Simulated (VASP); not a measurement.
## NaMgF3 (Neighborite): single point with revPBE

The system is NaMgF3 (Neighborite).

```xyz
5
Lattice="3.8760 0.0000 0.0000 0.0000 3.8760 0.0000 0.0000 0.0000 3.8760" Properties=species:S:1:pos:R:3 pbc="T T T"
Na    0.0000    0.0000    0.0000
Mg    1.9380    1.9380    1.9380
F     1.9380    1.9380    0.0000
F     0.0000    1.9380    1.9380
F     1.9380    0.0000    1.9380
```

```
Program                : VASP 6.6.1
Task                   : single point
Functional             : revPBE
Potentials or basis    : VASP PAW PBE potentials, release 64 (Na_pv, Mg, F)
Cutoff                 : 520 eV
k mesh                 : 5 × 5 × 5
Occupations            : gaussian, width 0.01 eV
Spin                   : no spin polarisation
Dipole correction      : no
Further INCAR settings : ALGO = Fast; EDIFF = 1e-06; NBANDS = 23
```

```yaml
Pressure: 7.3 GPa
Band_gap_on_the_k_mesh: 6.54 eV, indirect (least direct gap 6.92 eV)
```

Levels at points of the mesh, in eV from the valence-band top:
```csv
k point,band 11,band 12,band 13,band 14,band 15,band 16,band 17,band 18,band 19,band 20
"(0.00, 0.00, 0.00)",-0.62,-0.62,-0.38,-0.38,-0.38,6.54,14.13,14.13,14.29,16.27
```

Run time: 9.4 s on 1 thread of Intel(R) Xeon(R) 6975P-C (Granite Rapids) (shared host), peak memory 0.16 GiB.

Caveat: the PAW data sets were made with another functional, which shifts forces and pressure a little; an odd mesh through Γ misses points on the zone boundary, where band edges often lie; the cell was measured hot, at 1273 K.
